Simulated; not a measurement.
AlN: Zn on an Al site

Level of theory: PBEsol, collinear spin where a state has unpaired electrons to hold, scalar-relativistic; plane waves to 420 eV (PAW set soft_2), k-mesh 2×2×2 shifted by half a step.

The relaxed host crystal (Kohn–Sham gap 4.09 eV over the whole zone):

```
CELL_PARAMETERS angstrom
3.11378 0.00000 0.00000
-1.55689 2.69661 0.00000
0.00000 0.00000 4.98365
ATOMIC_POSITIONS crystal
Al 0.66667 0.33333 0.49902
Al 0.33333 0.66667 0.99902
N 0.66667 0.33333 0.88098
N 0.33333 0.66667 0.38098
```

Supercell of 36 atoms, rows of the matrix [[-2,-1,-1],[1,2,-1],[1,-1,-1]] times the cell vectors; Zn on an Al site at (0.667, 0.333, 0.499) in fractions of the cell above. Atoms are relaxed at the host's cell; charged cells sit in a uniform background.

Distances from the Zn atom (Å), by shell of the perfect crystal:

```csv
shell,perfect crystal,charge 0,charge -1
4 N,1.89,1.99 (1.98 to 2.04),2.01 (2.00 to 2.02)
6 Al,3.07,3.08 (3.06 to 3.10),3.07 (3.06 to 3.09)
1 N,3.08,3.07,3.12
6 Al,3.11,3.12,3.10
```

```
charge  moment of the cell (μB)  moment on Zn (μB)  gap of the cell on the mesh (eV)                                carriers
     0                     1.00               0.07                              0.00  in a band of the host or near its edge
    -1                     0.00               0.00                              4.76                       none in the bands
```

On this mesh the host's own supercell has a gap of 5.15 eV.

Problem. What do these numbers say about the valence and the carriers?

Solution. At charge 0 a carrier lies in a band of the host or at its edge (levels aligned by the semicore states), so it isn't shown to be bound to the defect (semilocal functionals spread carriers too far and can miss a bound one), and no level is taken from that state. At charge 0 one N atom holds 0.18 μB, more than any other, so the carrier is partly trapped there.

Problem. Which charge does the defect take as the Fermi level crosses the gap?

Solution. No transition between neighbouring charges can be given. Lowest charge for a Fermi level at mid gap: -1, at the conduction band bottom: -1 (among the charges 0, -1). With the Fermi level at the valence band top the state -1 costs 5.08 eV, and 3.03 eV with the Fermi level at mid gap, which lies 2.05 eV above the valence band top; atoms are taken from and to the elements' standard states.

No formation energy is given for the neutral state, since the neutral cell holds a carrier in a band.

Caveats: semilocal functionals make gaps too small, which shifts levels too; small supercell, so energies and levels can be off by tenths of an eV; the atoms kept the symmetry of the start, so a distorted state could lie lower.

Run times: 6 of the runs behind this took 0.83 to 21 s of wall time each (median 3.5 s), on 8 threads of Arm Neoverse V2. Of these: PBEsol single point (36 atoms), 1.1 s; PBEsol cell relaxation (4 atoms), 2.1 s; PBEsol phonon run, 4.9 s; PBEsol relaxation (2 runs, 36 atoms), 8.1 to 21 s each. Launch command: `dft run input.yaml --threads 8 --pin off --max-ram 16384MiB --backend cpu --events-out ev --progress --plain --runs-dir out`. Each time covers all that its run computed. The machines were shared, so the times are rough. The program was a development build.
